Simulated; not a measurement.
Crystal: PbI2.

```xyz
3
Lattice="4.5550 0.0000 0.0000 -2.2775 3.9447 0.0000 0.0000 0.0000 6.9770" Properties=species:S:1:pos:R:3 pbc="T T T"
Pb    0.0000    0.0000    0.0000
I     2.2775    1.3149    5.1281
I     0.0000    2.6298    1.8489
```

Base run:

* Program: an electronic-structure code
* Functional: PBE0
* Potentials or basis: built-in PAW
* Cutoff: 420 eV (not typed: the program's choice for these potentials)
* k mesh: 6 × 6 × 4
* Occupations: fermi-dirac, width 0.05 eV
* Spin: no spin polarisation

Its results: band gap on the k mesh 3.56 eV, direct; pressure 1.3 GPa; largest force 0.058 eV/Å.

Problem. The run is repeated on the same cell with these changes: functional from PBE0 to HSE06. What comes out?

Solution. Band gap on the k mesh 2.92 eV, direct; pressure 1.3 GPa; largest force 0.055 eV/Å.

Caveats: spin-orbit coupling is left out, which as a rule narrows the gap of such compounds by several tenths of an eV; this functional lacks dispersion, which binds the layers, so the pressure and a relaxed spacing across them are unreliable; the PAW data sets come from PBE, with cores solved anew for the run's functional, which leaves a small shift of forces and pressure; the thresholds are loose for stress.

Wall-clock times with 3 atoms in the input: PBE0 band structure, 1.8 min; HSE06 band structure, 1.8 min. They ran on one NVIDIA H100 GPU, with 2 threads of AMD EPYC 7R13 (Zen 3). Each time covers all that its run computed. The hosts were shared with other jobs. The program was a development build.
